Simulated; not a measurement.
Sr: competing structures

These are results of DFT r2SCAN, scalar-relativistic, plane waves, PAW, not measurements. Settings: cutoff 500 eV, Γ-centred meshes no coarser than 0.19 Å⁻¹ for metals and 0.3 Å⁻¹ for insulators (2π included), Gaussian smearing.

These are static lattice energies at zero pressure. Only the structures computed here compete, so a lower one can exist. For metals, differences of a few meV/atom aren't resolved. No run is spin-polarised.

```csv
#,started from,space group,atoms,V (Å³/atom),ΔE (meV/atom),gap on mesh (eV)
1,database cell,Fm-3m (No. 225),1,56.7,0,0.00
2,database cell,P6_3/mmc (No. 194),4,56.8,2,0.00
3,database cell,P6_3/mmc (No. 194),2,57.1,2,0.00
4,samarium (9R) type,R-3m (No. 166),3,57.0,3,0.00
5,database cell,Im-3m (No. 229),1,55.6,9,0.00
6,beta-tungsten (A15) type,Pm-3n (No. 223),8,56.7,33,0.00
7,omega type,P6/mmm (No. 191),3,57.4,55,0.00
8,"black phosphorus type, changed",Fmmm (No. 69),2,56.9,124,0.00
9,database cell,I4/mcm (No. 140),4,60.5,157,0.00
10,simple hexagonal type,P6/mmm (No. 191),1,55.2,215,0.00
11,beta-tin type,I4_1/amd (No. 141),2,55.6,246,0.00
12,simple cubic type,Pm-3m (No. 221),1,54.6,372,0.00
13,"alpha-boron type, changed",R-3m (No. 166),12,75.8,561,0.00
14,diamond type,Fd-3m (No. 227),2,113.2,1039,0.00
```

The first two are tied within the noise. The first: Space group Fm-3m (No. 225), cubic, a = 6.099 Å. Sr is coordinated by 12 Sr at 4.31 Å.

Space group Fm-3m (No. 225). a = 6.099 Å, b = 6.099 Å, c = 6.099 Å, α = 90.00°, β = 90.00°, γ = 90.00°
```
atom  site  symmetry       x       y       z
  Sr    4a      m-3m  0.0000  0.0000  0.0000
```

The second: Space group P6_3/mmc (No. 194), hexagonal, a = 4.301 Å, c = 14.185 Å. Sr on Wyckoff site a (2 atoms of the primitive cell) has 12 Sr at 4.30–4.33 Å; around Sr on Wyckoff site c (2 atoms of the primitive cell) lie 12 Sr at 4.30–4.33 Å.

Run times: 27 of the runs behind this (r2SCAN cell relaxation) needed 16 s to 9.6 min of wall time each (median 81 s), on 1 to 4 threads of Arm Neoverse N1 or Arm Neoverse V1 (where recorded). Some hosts were shared, and the program was a development build.
